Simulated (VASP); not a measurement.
# Settings for CsSnBr₃: self-consistent run

CsSnBr₃, Pm-3m (no. 221), 5 atoms in the cell. R2SCAN; PAW potentials Cs_sv, Sn_d, Br (PBE set). VASP 6.6.1.

Wanted: energy within 0.2 meV/atom; levels at the zone centre within 0.003 eV.

What the run is for: comparing ways to start.

Levels at the zone centre: counted from the valence top at that point.

POSCAR:
```
CsSnBr3
1.0
    5.8390056100      0.0000000000      0.0000000000
    0.0000000000      5.8390056100      0.0000000000
    0.0000000000      0.0000000000      5.8390056100
Cs Sn Br
1 1 3
Direct
    0.0000000000      0.0000000000      0.0000000000
    0.5000000000      0.5000000000      0.5000000000
    0.0000000000      0.5000000000      0.5000000000
    0.5000000000      0.5000000000      0.0000000000
    0.5000000000      0.0000000000      0.5000000000
```

## How the run starts

| How the run starts | Energy less reference (meV/atom) | Levels at the zone centre, largest deviation (eV) | Time (s) |
|---|---|---|---|
| from scratch: 22 SCF iterations | 0.00 | 0.0000 | 240 |
| PBE orbitals (WAVECAR): 12 + 10 SCF iterations (time of both runs) | 0.00 | 0.0003 | 162 |
| PBE density (CHGCAR): 12 + 24 SCF iterations (time of both runs) | 0.00 | 0.0022 | 242 |
| loose PBE orbitals: 9 + 10 SCF iterations (time of both runs) | 0.00 | 0.0004 | 106 |

## Question

For each series: keep the first row unless others stay within half of the tolerance and take at least 30 % less time, and then take the fastest.

## Answer

- How the run starts: loose PBE orbitals: 9 + 10 SCF iterations (time of both runs)

## All choices together

| Input | Energy less reference (meV/atom) | Levels at the zone centre, largest deviation (eV) | Time (s) |
|---|---|---|---|
| chosen settings | 0.00 | 0.0004 | 106 |
| reference settings throughout | 0.00 | 0.0000 | 240 |

The tolerance is met.

Values of the reference run: Levels at the zone centre: 0, 0, 5.763 eV from the valence top at Gamma.

## The input

INCAR.step1:
```
SYSTEM = CsSnBr3
ISMEAR = 0
SIGMA = 0.03
LWAVE = .True.
LCHARG = .True.
ISIF = 2
PREC = Accurate
LASPH = .True.
LREAL = .False.
ALGO = Normal
EDIFF = 0.001
NELM = 120
GGA_COMPAT = .False.
ENCUT = 440
EFERMI = MIDGAP
GGA = PE
```

INCAR.step2:
```
SYSTEM = CsSnBr3
METAGGA = R2SCAN
ISMEAR = 0
SIGMA = 0.03
LWAVE = .False.
LCHARG = .False.
ISIF = 2
PREC = Accurate
LASPH = .True.
LREAL = .False.
ALGO = Normal
EDIFF = 1E-6
NELM = 120
GGA_COMPAT = .False.
ENCUT = 440
EFERMI = MIDGAP
LMIXTAU = .True.
ISTART = 1
```

KPOINTS:
```
k-points
0
Gamma
  4 4 4
```

Commands (each step's output is kept before the next begins):
```
cat potpaw_PBE.64/Cs_sv/POTCAR potpaw_PBE.64/Sn_d/POTCAR potpaw_PBE.64/Br/POTCAR > POTCAR
cp INCAR.step1 INCAR
mpirun -np 1 vasp_std > vasp.out
cp INCAR.step2 INCAR
mpirun -np 1 vasp_std > vasp.out
```

The chosen input took VASP 6.6.1 106 s on 1 core (Intel Xeon Platinum 8488C (Sapphire Rapids)), a shared host.
